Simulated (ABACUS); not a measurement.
Runs of ABACUS 3.10.1 on VO2. The structure is monoclinic, space group C2/m (No. 12). Conventional cell: a = 5.024 Å, b = 3.067 Å, c = 5.048 Å, α = 90.00°, β = 107.92°, γ = 90.00°. V (site symmetry 2/m) is surrounded by 6 O at 1.89 to 2.02 Å. O (site symmetry m) has 3 V at 1.89 to 2.02 Å as nearest neighbours. The cell comes from a database or a generator and needn't be the stable form of this composition.

```csv
level,gap on the mesh (eV),pressure (GPa),moment (μB),largest force (eV/Å)
SOGGA,none,-13.2,1.00,0.77
PW91,none,-7.4,1.00,(c)
PBEsol,none,-12.4,1.00,(a)
LDA,none,(b),1.00,0.93
```

Alike in all rows: task single point; potentials or basis SG15 ONCV 1.2 PBE, plane waves; spin collinear, ferromagnetic start; cell as given; k mesh 10 × 10 × 6; cutoff (eV) 1143; smearing fermi-dirac 0.05 eV.

Q: Estimate the missing entries.

A: (a) 0.75; (b) -16.7; (c) 0.56.

Caveats: the potentials were made for another functional, which shifts forces and pressure; semilocal functionals often make such compounds metallic where correlation or magnetic order opens a gap, which also shifts bond lengths.

A gap of «none» marks a metal or a gap under the smearing width.

Runs at the PBE level aren't shown here.

Wall-clock times with 3 atoms in the input: PW91 single point, 3.7 min; LDA single point, 3.7 min; PBEsol single point, 5.1 min; SOGGA single point, 5.2 min. They ran on 4 MPI ranks of AMD EPYC (Zen 3). Launch command: `OMP_NUM_THREADS=1 mpirun -np 4 abacus > log`. This isn't a like-for-like benchmark. The hosts were shared, so the times are rough.
